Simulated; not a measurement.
## Sc₄Cl₁₁: nudged elastic band, vacancy jump

These are results of DFT PBE+D3(BJ), scalar-relativistic, plane waves, PAW, not measurements. The runs took a 420 eV cutoff, a Γ-centred 3×3×4 mesh and Gaussian smearing (0.05 eV). No spin polarisation.

3 inner image(s), climbing default, force tolerance 0.05 eV/Å, at most 60 iterations, fixed cell. The cell carries a charge of +1 e on a uniform background, with no finite-size correction, so the barrier is rough in so small a cell.

The run took 6.5 min on 4 threads of Arm Neoverse V1 (shared host), peak memory 2.4 GiB.

Command:
```bash
dft run input.yaml --threads 4 --pin off --max-ram 9216MiB --backend cpu --events-out ev --progress --plain --runs-dir out
```

Input:
```yaml
crystal:
  lattice:
    - [3.1754021546, -5.4999578662, 0.0]
    - [6.3508043092, 0.0, 0.0]
    - [3.1754021546, -1.8333192888, 11.7942808662]
  atoms:
    - { symbol: Sc, position: [0.7926969258, 0.8849226241, 0.4884134179] }
    - { symbol: Sc, position: [0.339731161, 0.3323086187, 0.0004397447] }
    - { symbol: Sc, position: [0.6731133666, 0.6656020368, 1.0005895201] }
    - { symbol: Sc, position: [0.1736855388, 0.1238233403, 0.4874350989] }
    - { symbol: Cl, position: [0.609301569, 0.9586702734, 0.1222351559] }
    - { symbol: Cl, position: [0.840438349, 0.0748569119, 0.6228141368] }
    - { symbol: Cl, position: [0.3198325084, 0.605027469, 0.1208002841] }
    - { symbol: Cl, position: [0.4535627282, 0.8464799347, 0.6232007452] }
    - { symbol: Cl, position: [0.9647709342, 0.3176682901, 0.1233525034] }
    - { symbol: Cl, position: [0.4019781555, 0.0395033169, 0.8802282555] }
    - { symbol: Cl, position: [0.8870544322, 0.5328544843, 0.4039374818] }
    - { symbol: Cl, position: [0.6909221046, 0.395566733, 0.8791429351] }
    - { symbol: Cl, position: [0.1873357452, 0.8676664196, 0.3744100396] }
    - { symbol: Cl, position: [0.0470773388, 0.6800390829, 0.8786497426] }
    - { symbol: Cl, position: [0.5145540126, 0.2154561479, 0.3743092476] }
total_charge: 1
basis:
  ecutwfc: 420
kpoints:
  mp_grid: { grid: [3, 3, 4] }
hamiltonian:
  xc: pbe
  dispersion: d3bj
scf:
  occupations: { method: gaussian, width: 0.05 }
output:
  forces: true
neb:
  images: 3
  f_tol: 0.05
  max_iterations: 60
  order_check: false
  final_atoms:
    - { symbol: Sc, position: [0.8263152188, 0.87617668, 0.5125647251] }
    - { symbol: Sc, position: [0.3268858923, 0.3343980235, -0.0005893719] }
    - { symbol: Sc, position: [0.6602680825, 0.6676913672, 0.9995604387] }
    - { symbol: Sc, position: [0.2073037763, 0.1150773217, 0.5115864049] }
    - { symbol: Cl, position: [0.5980215351, 0.9604966589, 0.1197717334] }
    - { symbol: Cl, position: [0.812665013, 0.1323334363, 0.6255898759] }
    - { symbol: Cl, position: [0.3090771905, 0.604433124, 0.1208573097] }
    - { symbol: Cl, position: [0.485446729, 0.7845438823, 0.62569059] }
    - { symbol: Cl, position: [0.9529219423, 0.3199609751, 0.1213504225] }
    - { symbol: Cl, position: [0.3906981637, 0.041329703, 0.8777648901] }
    - { symbol: Cl, position: [1.1129462352, 0.4671454762, 0.5960623497] }
    - { symbol: Cl, position: [0.6801667217, 0.3949725236, 0.8791998511] }
    - { symbol: Cl, position: [0.1595622471, 0.925143352, 0.3771856288] }
    - { symbol: Cl, position: [0.0352282962, 0.6823319212, 0.8766477552] }
    - { symbol: Cl, position: [0.5464380862, 0.1535198715, 0.3767990876] }
```

Output (its end):
```
...
    - [6.3508043092, 0.0, 0.0]
    - [3.1754021546, -1.8333192888, 11.7942808662]
  atoms:
    - { symbol: Sc, position: [0.7877490308915746, 0.9241104079632682, 0.5005615653497272] }
    - { symbol: Sc, position: [0.3335206978461592, 0.33352245975923966, 0.00036491540955206836] }
    - { symbol: Sc, position: [0.6664791105619563, 0.6664773174484269, 0.9996354934120238] }
    - { symbol: Sc, position: [0.2122511763063199, 0.07588986467173142, 0.49943796116024713] }
    - { symbol: Cl, position: [0.6060738074054892, 0.958781024678801, 0.11977046788568661] }
    - { symbol: Cl, position: [0.8524205868145134, 0.07441610104489893, 0.6375961240936359] }
    - { symbol: Cl, position: [0.3148927742600026, 0.6045135132904045, 0.12108734579166204] }
    - { symbol: Cl, position: [0.4703821772444895, 0.8363614860016881, 0.6376924014835447] }
    - { symbol: Cl, position: [0.9581401153029337, 0.3194746847844427, 0.12156382362043283] }
    - { symbol: Cl, position: [0.393926053350523, 0.041218759080780154, 0.8802299244064288] }
    - { symbol: Cl, position: [1.0000000936624645, 0.5000001158092526, 0.4999998194798403] }
    - { symbol: Cl, position: [0.6851070382986517, 0.39548626468671744, 0.8789130600269764] }
    - { symbol: Cl, position: [0.1475796120932997, 0.9255841555798745, 0.3624034034550296] }
    - { symbol: Cl, position: [0.04185971360287816, 0.680525058173662, 0.878436577363318] }
    - { symbol: Cl, position: [0.529618012258744, 0.16363878707681206, 0.36230711706189406] }
```

The run converged.

Final band:

```csv
image,s (Å),ΔE (eV)
0,0.000,0.000
1,0.834,0.235
2,1.667,0.564
3,2.501,0.235
4,3.335,0.000
```

Highest image over the start 0.564 eV, over the end 0.564 eV. The order of the saddle wasn't checked, and a path that keeps a symmetry can read too high.

By iteration:

| iteration | largest band force component (eV/Å) | highest image (eV) |
| --- | --- | --- |
| 1 | 4.448 | 1.690 |
| 2 | 0.580 | 0.635 |
| 3 | 0.151 | 0.571 |
| 4 | 0.054 | 0.565 |
| 5 | 0.066 | 0.565 |
| 6 | 0.025 | 0.564 |

Images of the last band (Å, true forces in eV/Å):

```xyz
15
Lattice="3.175 -5.500 0.000 6.351 0.000 0.000 3.175 -1.833 11.794" Properties=species:S:1:pos:R:3:forces:R:3 pbc="T T T" image=0 dE_eV=0.0000
Sc    9.688   -5.255    5.760   -0.003   -0.001   -0.001
Sc    3.191   -1.869    0.005   -0.003    0.001    0.001
Sc    9.542   -5.536   11.801    0.003   -0.002    0.004
Sc    2.886   -1.849    5.749    0.003    0.002   -0.006
Cl    8.411   -3.575    1.442    0.000   -0.002    0.000
Cl    5.122   -5.764    7.346   -0.003    0.002    0.002
Cl    5.242   -1.981    1.425    0.001    0.001    0.000
Cl    8.795   -3.637    7.350    0.000    0.003    0.003
Cl    5.473   -5.532    1.455    0.001   -0.002    0.000
Cl    4.322   -3.825   10.382    0.000   -0.001   -0.002
Cl    7.483   -5.619    4.764    0.000   -0.003    0.001
Cl    7.498   -5.412   10.369    0.001    0.000   -0.007
Cl    7.294   -1.717    4.416   -0.002    0.002    0.003
Cl    7.258   -1.870   10.363    0.000   -0.002   -0.001
Cl    4.191   -3.516    4.415    0.000    0.002    0.003
15
Lattice="3.175 -5.500 0.000 6.351 0.000 0.000 3.175 -1.833 11.794" Properties=species:S:1:pos:R:3:forces:R:3 pbc="T T T" image=1 dE_eV=0.2354
Sc    9.877   -5.312    5.897   -0.044   -0.084    0.026
Sc    3.165   -1.816   -0.015   -0.001   -0.002    0.018
Sc    9.511   -5.479   11.772    0.003   -0.007    0.017
Sc    2.839   -2.042    5.884    0.093    0.004    0.022
Cl    8.384   -3.534    1.395    0.005   -0.005    0.024
Cl    5.203   -5.878    7.499    0.005   -0.031    0.024
Cl    5.213   -1.931    1.405    0.000   -0.005    0.012
Cl    8.851   -3.764    7.501    0.027   -0.021    0.023
Cl    5.442   -5.476    1.415   -0.001   -0.006    0.025
Cl    4.297   -3.762   10.360    0.001   -0.008    0.012
Cl    7.684   -5.971    5.265   -0.162    0.284   -0.396
Cl    7.467   -5.359   10.340    0.006    0.000    0.018
Cl    7.458   -1.605    4.349   -0.032   -0.097    0.082
Cl    7.225   -1.820   10.336    0.000   -0.005    0.010
Cl    4.006   -3.605    4.346    0.100   -0.019    0.082
15
Lattice="3.175 -5.500 0.000 6.351 0.000 0.000 3.175 -1.833 11.794" Properties=species:S:1:pos:R:3:forces:R:3 pbc="T T T" image=2 dE_eV=0.5637
Sc    9.960   -5.250    5.904   -0.025   -0.012    0.002
Sc    3.178   -1.835    0.004    0.002    0.000    0.001
Sc    9.523   -5.498   11.790   -0.002    0.000   -0.001
Sc    2.742   -2.083    5.891    0.025    0.012   -0.002
Cl    8.394   -3.553    1.413   -0.002   -0.001    0.002
Cl    5.204   -5.857    7.520    0.017   -0.009    0.012
Cl    5.224   -1.954    1.428    0.000    0.004    0.004
Cl    8.830   -3.756    7.521    0.000   -0.020    0.012
Cl    5.457   -5.493    1.434    0.000   -0.001    0.001
Cl    4.308   -3.780   10.382    0.002    0.001   -0.002
Cl    7.939   -6.417    5.897    0.000    0.000    0.000
Cl    7.478   -5.379   10.366    0.000   -0.004   -0.004
Cl    7.498   -1.476    4.274   -0.017    0.009   -0.012
Cl    7.244   -1.841   10.361    0.000    0.001   -0.001
Cl    3.871   -3.577    4.273    0.000    0.020   -0.012
15
Lattice="3.175 -5.500 0.000 6.351 0.000 0.000 3.175 -1.833 11.794" Properties=species:S:1:pos:R:3:forces:R:3 pbc="T T T" image=3 dE_eV=0.2354
Sc    9.863   -5.291    5.910   -0.093   -0.004   -0.022
Sc    3.191   -1.854    0.022   -0.003    0.007   -0.017
Sc    9.536   -5.517   11.810    0.001    0.002   -0.018
Sc    2.824   -2.022    5.897    0.044    0.084   -0.026
Cl    8.405   -3.571    1.434   -0.001    0.008   -0.012
Cl    5.243   -5.728    7.445    0.032    0.097   -0.082
Cl    5.235   -1.974    1.454   -0.006    0.000   -0.018
Cl    8.695   -3.728    7.449   -0.100    0.019   -0.082
Cl    5.476   -5.513    1.458    0.000    0.005   -0.010
Cl    4.317   -3.799   10.399   -0.005    0.005   -0.024
Cl    8.193   -6.862    6.529    0.162   -0.284    0.396
Cl    7.489   -5.403   10.390    0.000    0.005   -0.012
Cl    7.498   -1.456    4.296   -0.005    0.031   -0.024
Cl    7.260   -1.857   10.379    0.001    0.006   -0.025
Cl    3.851   -3.570    4.294   -0.027    0.021   -0.023
15
Lattice="3.175 -5.500 0.000 6.351 0.000 0.000 3.175 -1.833 11.794" Properties=species:S:1:pos:R:3:forces:R:3 pbc="T T T" image=4 dE_eV=0.0000
Sc    9.816   -5.484    6.045   -0.003   -0.002    0.006
Sc    3.160   -1.797   -0.007   -0.003    0.002   -0.004
Sc    9.511   -5.464   11.789    0.003   -0.001   -0.001
Sc    3.014   -2.078    6.034    0.003    0.001    0.001
Cl    8.379   -3.509    1.413    0.000    0.001    0.002
Cl    5.407   -5.617    7.378    0.002   -0.002   -0.003
Cl    5.204   -1.921    1.425   -0.001    0.000    0.007
Cl    8.511   -3.817    7.380    0.000   -0.002   -0.003
Cl    5.443   -5.464    1.431    0.000    0.002    0.001
Cl    4.290   -3.758   10.353    0.000    0.002    0.000
Cl    8.394   -7.214    7.030    0.000    0.003   -0.001
Cl    7.460   -5.353   10.370   -0.001   -0.001    0.000
Cl    7.580   -1.569    4.449    0.003   -0.002   -0.002
Cl    7.229   -1.801   10.339   -0.001    0.002    0.000
Cl    3.907   -3.696    4.444    0.000   -0.003   -0.003
```